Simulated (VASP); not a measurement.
The system is SrAlSi.

```xyz
3
Lattice="4.2498 0.0000 0.0000 -2.1249 3.6804 0.0000 0.0000 0.0000 4.7795" Properties=species:S:1:pos:R:3 pbc="T T T"
Sr    0.0000    0.0000    0.0000
Al    2.1249    1.2268    2.3897
Si    0.0000    2.4536    2.3897
```

Measurements of this composition are mostly on another form, of space group No. 191.

```yaml
Program: VASP 6.6.1
Task: relaxation of cell and atoms
Functional: PBE
Dispersion: D3(BJ)
Potentials_or_basis: VASP PAW PBE potentials, release 64 (Sr_sv, Al, Si)
Cutoff: 600 eV
k_mesh: 12 × 12 × 8
Occupations: methfessel-paxton, width 0.1 eV
Spin: no spin polarisation
```

At the start: pressure -1.6 GPa; volume 24.92 Å³/atom.

Task: How do energy, volume and symmetry change on relaxing?

Result: Over 5 steps the energy falls by 5.4 meV/atom and the volume is 24.03 Å³/atom (-3.6 %); space group P-6m2 (No. 187, to 0.05 Å).

Step by step:
```
step  energy change (eV)  largest force (eV/Å)  pressure (GPa)  volume (Å³)
   1              0.0000                0.0000           -1.58        74.76
   2             -0.0125                0.0000            0.36        72.12
   3             -0.0127                0.0000            0.14        72.39
   4             -0.0155                0.0000            0.06        72.22
   5             -0.0162                0.0000            0.00        72.08
```

Final structure:
```
Sr Al Si
1.0
     4.23163    0.00000    0.00000
    -2.11582    3.66470    0.00000
     0.00000    0.00000    4.64824
Sr Al Si
1 1 1
Direct
  0.00000 0.00000 0.00000
  0.66667 0.33333 0.50000
  0.33333 0.66667 0.50000
```

Caveat: pairwise dispersion overbinds metals, which lowers pressure and volume.

Cost: the PBE+D3(BJ) cell relaxation behind this (3 atoms in its input) took 1.8 min of wall time on one MPI rank of Intel Xeon 6975P-C (Granite Rapids). Launch command: `mpirun -np 1 vasp_std > vasp.out`. The host was shared, so the time is rough.
